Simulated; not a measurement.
**How much does the functional matter for the cell of ZrGeSe?**

The starting cell is an entry of the Crystallography Open Database (1964):

```
Zr Ge Se
1.0
     3.69000    0.00000    0.00000
     0.00000    3.69000    0.00000
     0.00000    0.00000    8.24000
Zr Ge Se
2 2 2
Direct
  0.00000 0.50000 0.26800
  0.50000 0.00000 0.73200
  0.00000 0.00000 0.00000
  0.50000 0.50000 0.00000
  0.00000 0.50000 0.61800
  0.50000 0.00000 0.38200
```

Atoms and cell were relaxed at zero pressure with plane-wave PAW DFT (one set of PAW datasets, made under PBE, for all functionals; 420 eV, r2SCAN 500 eV; 9×9×4 Γ-centred mesh, fermi-dirac occupations of width 0.100 eV; no spin polarisation, no spin-orbit coupling, no dispersion correction), keeping the symmetry (P4/nmm, No. 129).

Question: Which functional gives the smallest cell, and how wide is the spread?

Answer: The relaxed conventional cells:

| functional | a (Å) | c (Å) | volume (Å³/atom) | formation energy (eV/atom) |
| --- | --- | --- | --- | --- |
| LDA | 3.657 | 8.188 | 18.25 | -1.167 |
| PBEsol | 3.685 | 8.251 | 18.67 | -1.141 |
| PBE | 3.735 | 8.365 | 19.45 | -1.051 |
| r2SCAN | 3.722 | 8.349 | 19.28 | -1.180 |
| the entry | 3.690 | 8.240 | 18.70 | – |

LDA gives the smallest volume and PBE the largest, 6.5 % more, the usual order, since LDA overbinds and PBE's gradient terms loosen the lattice. Against the entry's volume: LDA -2.4 %, PBEsol -0.2 %, PBE +4.0 %, r2SCAN +3.1 %. No verdict is drawn from this: the entry is old or was flagged in a check, so the entry may be off as well as the functionals. The formation energies span 0.13 eV an atom, lowest under r2SCAN.

Caveats: each relaxation keeps the start's symmetry, so a distorted cell may lie lower; computed cells are at 0 K with fixed nuclei, while the entry holds thermal expansion, often some tenths of a per cent in volume and more in soft crystals; formation energies are at zero smearing against the elements' usual phases under the same functional, gases as free molecules, uncorrected.

Time and hardware: 5 timed runs behind this (inputs of 6 atoms) took 34 to 84 s of wall time each (median 38 s), on 2 threads of AMD EPYC 9R14 (Zen 4). Launch command: `dft run input.yaml --threads 2 --pin off --max-ram 5632MiB --backend cpu --events-out ev --progress --plain --runs-dir out`. The hosts were shared, and the program was a development build.
